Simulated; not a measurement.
A plane-wave DFT run (scalar-relativistic PAW potentials unless the input names others): input and command.

```yaml
crystal:
  lattice:
    - [5.527005, 0.0, 0.0]
    - [0.0, 5.527005, 0.0]
    - [0.0, 0.0, 5.527005]
  atoms:
    - { symbol: Na, position: [0.5, 0.5, 0.5] }
    - { symbol: Na, position: [0.0, 0.0, 0.0] }
    - { symbol: Cl, position: [0.5, 0.0, 0.75] }
    - { symbol: Cl, position: [0.0, 0.25, 0.5] }
    - { symbol: Cl, position: [0.75, 0.5, 0.0] }
    - { symbol: Cl, position: [0.5, 0.0, 0.25] }
    - { symbol: Cl, position: [0.0, 0.75, 0.5] }
    - { symbol: Cl, position: [0.25, 0.5, 0.0] }
basis:
  ecutwfc: 420
kpoints:
  mp-grid: { grid: [8, 8, 8] }
hamiltonian:
  xc: pbe
scf:
  occupations: { method: gaussian, width: 0.1 }
  max_iter: 75
output:
  forces: true
  eigenvalues: true
  stress: true
relax:
  adjacent_minimum: "off"
  f_tol: 0.01
  max_steps: 80
  cell: { stress_tol: 0.05 }
```

```bash
dft run input.yaml --threads 1 --pin off --max-ram 2560MiB --backend cpu --events-out ev --progress --plain --runs-dir out
```

Problem. Will this input run?

Solution. The program refuses it, because of a misspelt key (the key kpoints.mp_grid typed as mp-grid). With the key spelt rightly it is accepted.

Abridged log:
```
Error: YAML parse error: error: line 18 column 3: unknown field `mp-grid`, expected one of mp_grid, list, band_path, initial_grid, further_shifts
  --> <input>:18:3
   |
16 |   ecutwfc: 420
17 | kpoints:
18 |   mp-grid: { grid: [8, 8, 8] }
   |   ^ unknown field `mp-grid`, expected one of mp_grid, list, band_path, initial_grid, further_shifts
19 | hamiltonian:
20 |   xc: pbe
   |
```